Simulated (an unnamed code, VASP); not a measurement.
**One calculation of GaSb, two programs**

```
Ga Sb
1.0
     0.00000    3.02469    3.02469
     3.02469    0.00000    3.02469
     3.02469    3.02469    0.00000
Ga Sb
1 1
Direct
  0.00000 0.00000 0.00000
  0.25000 0.25000 0.25000
```

Alike in both runs: functional LDA; k mesh 12 × 12 × 12; occupations gaussian, width 0.1 eV; no spin polarisation.

The unnamed code relaxed the structure, and its values are those at the end. VASP's run is a single point on that final structure, the one shown.

|  | VASP | unnamed code |
| --- | --- | --- |
| version | VASP 6.6.1 | unnamed code |
| potentials or method | VASP PAW LDA potentials, release 64 (Ga_d, Sb) | scalar-relativistic, plane waves, PAW |
| plane-wave cutoff (eV) | 520 | 420 |
| valence electrons in the cell | 18 | 28 |

|  | VASP | unnamed code | unnamed code less VASP |
| --- | --- | --- | --- |
| gap on the k mesh at the Fermi level (eV) | 0.12 | none | - |
| pressure (GPa) | 0.2 | 0.0 | -0.19 |

A gap of «none» marks a metal or a gap that the smearing closes. The two sets of potentials don't hold the same shells in valence.

Caveats: spin-orbit coupling is left out, which moves the levels of the heavy elements. A k mesh can miss the band edges.

Run times:

|  | unnamed code | VASP |
| --- | --- | --- |
| wall time | 44 s | not given |
| run on | 1 thread | 1 core |
| processor | Arm Neoverse V1 | AMD EPYC 7R43 (Zen 3) |
| launch command | `dft run input.yaml --threads 1 --pin off --max-ram 2560MiB --backend cpu --events-out ev --progress --plain --runs-dir out` | `mpirun -np 1 vasp_std > vasp.out` |

Each run was timed once on a shared host, so it is rough. The unnamed code's time covers its whole relaxation, of 5 steps. The unnamed code was a development build. These times show the scale of the cost.
